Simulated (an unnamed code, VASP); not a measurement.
# Two plane-wave programs on TiO

```
Ti O
1.0
     4.88724    0.00000    0.00000
    -2.44362    4.23247    0.00000
     0.00000    0.00000    2.81466
Ti O
3 3
Direct
  0.00000 0.00000 0.00000
  0.33333 0.66667 0.50000
  0.66667 0.33333 0.50000
  0.00000 0.39444 0.00000
  0.39444 0.00000 0.00000
  0.60556 0.60556 0.00000
```

Change from the starting cell: volume scaled by 0.94.

Alike in both runs: task single point; functional PBE; k mesh 6 × 6 × 9; occupations fermi-dirac, width 0.05 eV; no spin polarisation.

|  | VASP | unnamed code |
| --- | --- | --- |
| version | VASP 6.6.1 | unnamed code |
| potentials or method | VASP PAW PBE potentials, release 64 (Ti_sv, O) | unnamed-code PAW |
| plane-wave cutoff (eV) | 520 | 420 |
| valence electrons in the cell | 54 | 54 |

The unnamed code gave:

- gap on the k mesh at the Fermi level (eV): none
- pressure (GPa): 18.8
- largest component of the traceless stress (GPa): 1.06
- rms of the force components (eV/Å): 0.076

Question: What did VASP give for the same quantities?

Answer: gap on the k mesh at the Fermi level (eV): none; pressure (GPa): 19.6; largest component of the traceless stress (GPa): 1.13; rms of the force components (eV/Å): 0.084.

Atom by atom the forces differ by 0.007 eV/Å (rms over components). A gap of «none» marks a metal or a gap that the smearing closes. With one functional, cell and mesh, what is left measures potentials, basis and numerics.

Caveats: semilocal functionals often make such compounds metallic where correlation or magnetic order opens a gap, which also shifts bond lengths; the pressure holds a Pulay correction of +0.6 GPa for the finite cutoff (unnamed code).

Time and hardware:

|  | VASP | unnamed code |
| --- | --- | --- |
| wall time | not given | 4.8 s |
| run on | 1 core | 2 threads |
| processor | Intel Xeon Platinum 8488C (Sapphire Rapids) | Intel Xeon at 2.7 GHz |
| launch command | `mpirun -np 1 vasp_std > vasp.out` | `dft run input.yaml --threads 2 --pin off --max-ram 5120MiB --backend cpu --events-out ev --progress --plain --runs-dir out` |

Each time is that of a single run on a shared host, so it is rough. A run may also have computed things that aren't shown. The unnamed code was a development build. These times show the scale of the cost.
